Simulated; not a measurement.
**MnI2 under changes of volume**

One of the cells (34.071 Å³/atom); the others are scaled copies at fixed shape and fractional positions:

```
I Mn
1.0
     4.16000    0.00000    0.00000
    -2.08000    3.60267    0.00000
     0.00000    0.00000    6.82000
I Mn
2 1
Direct
  0.66667 0.33333 0.75000
  0.33333 0.66667 0.25000
  0.00000 0.00000 0.00000
```

```yaml
Program: an electronic-structure code
Functional: PBEsol
Potentials_or_basis: built-in PAW
Cutoff: "420 eV (not typed: the program's choice for these potentials)"
k_mesh: 7 × 7 × 4
Occupations: fermi-dirac, width 0.05 eV
Spin: collinear spin, ferromagnetic start
Starting_moments: "[0.0, 0.0, 4.0] μB"
```

```csv
volume (Å³/atom),energy over the lowest point (meV/atom),pressure (GPa),gap on the mesh (eV),largest force (eV/Å)
32.026,0.00,-0.6,0.89,0.261
32.708,4.27,-1.3,0.97,0.359
33.389,?,?,?,?
34.071,20.78,-2.5,1.12,0.533
34.752,32.44,-3.0,1.18,0.609
35.433,46.02,-3.4,1.24,0.680
36.115,61.30,-3.8,1.29,0.745
```

**Question.** What does the run at 33.389 Å³/atom give?

**Answer.** Energy over the lowest point 11.29 meV/atom; pressure -2.0 GPa; gap on the mesh 1.05 eV; largest force 0.450 eV/Å.

Worked out: A Birch-Murnaghan fit of order 3 (a polynomial in V^(-2/3)) to the other rows has its minimum at 31.46 Å³/atom, just outside them, with B0 = V·E''(V) = 38 GPa and B' = 4.6 at fixed shape and positions, which overstates the stiffness. It gives 11.29 meV/atom at 33.389 Å³/atom, against the run's 11.29, and -dE/dV = -2.0 GPa, against -2.0. A parabola through the other rows of the gap, of slope 3.57 eV per unit of ln V there, gives 1.05 eV, against the run's 1.05.

Energies are extrapolated to zero smearing.

Caveats: odd divisions of the mesh miss points on the zone boundary, where band edges often lie, so the gap on the mesh can be too wide; spin-orbit coupling is left out, which moves the levels of the heavy elements; the cell's inner coordinates are idealised or old, which leaves forces on the atoms; this functional lacks dispersion, which binds the layers, so the pressure and a relaxed spacing across them are unreliable; the PAW data sets come from PBE, with cores solved anew for the run's functional, which leaves a small shift of forces and pressure.

A mesh can miss the band edges.

Run times: 7 timed runs behind this (PBEsol single point; inputs of 3 atoms) took 10 to 14 s of wall time each (median 12 s), on one thread of Intel Xeon at 2.3 GHz. Launch command: `dft run input.yaml --threads 1 --pin off --max-ram 3584MiB --backend cpu --events-out ev --progress --plain --runs-dir out`. The hosts were shared, and the program was a development build.
